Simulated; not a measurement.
The system is TaRu.

```
Ta Ru
1.0
     3.18700    0.00000    0.00000
     0.00000    3.18700    0.00000
     0.00000    0.00000    3.18700
Ta Ru
1 1
Direct
  0.50000 0.50000 0.50000
  0.00000 0.00000 0.00000
```

Base run:

```yaml
Program: an electronic-structure code
Functional: BLYP
Potentials_or_basis: built-in PAW
Cutoff: 420 eV
Density_cutoff: 1680 eV
k_mesh: 8 × 8 × 8
Occupations: fermi-dirac, width 0.05 eV
Spin: no spin polarisation
```

Its results: band gap on the k mesh none (metal or under the smearing width); pressure 6.3 GPa.

Problem. After a change of settings the same cell gave: band gap on the k mesh none (metal or under the smearing width); pressure -7.4 GPa. Which change was it?
A. functional from BLYP to LDA; k mesh from 8 × 8 × 8 to 5 × 5 × 5
B. functional from BLYP to PBEsol
C. functional from BLYP to r2SCAN; cutoff from 420 eV to 500 eV; density cutoff from 1680 eV to 2000 eV
D. functional from BLYP to PBEsol; spin from no spin polarisation to spin-orbit coupling, no magnetisation; potential files from those of the base run to others of the same set

Solution. C.

Caveats: the PAW data sets come from PBE, with cores solved anew for the run's functional, which leaves a small shift of forces and pressure; the potentials were made for another functional, which shifts forces and pressure (some runs).

Not every run made on this cell is shown here.

Run times: 11 timed runs behind this (inputs of 2 atoms) took 1 to 54 s of wall time each (median 4 s), on 2 threads of AMD EPYC 7R43 (Zen 3) or Arm Neoverse V1. For example: BLYP band structure, 1.7 s; PBEsol band structure, 2 s; r2SCAN band structure, 4 s; PBEsol band structure with spin-orbit coupling, 9.5 s. This isn't a like-for-like benchmark. The hosts were shared with other jobs. The program was a development build.
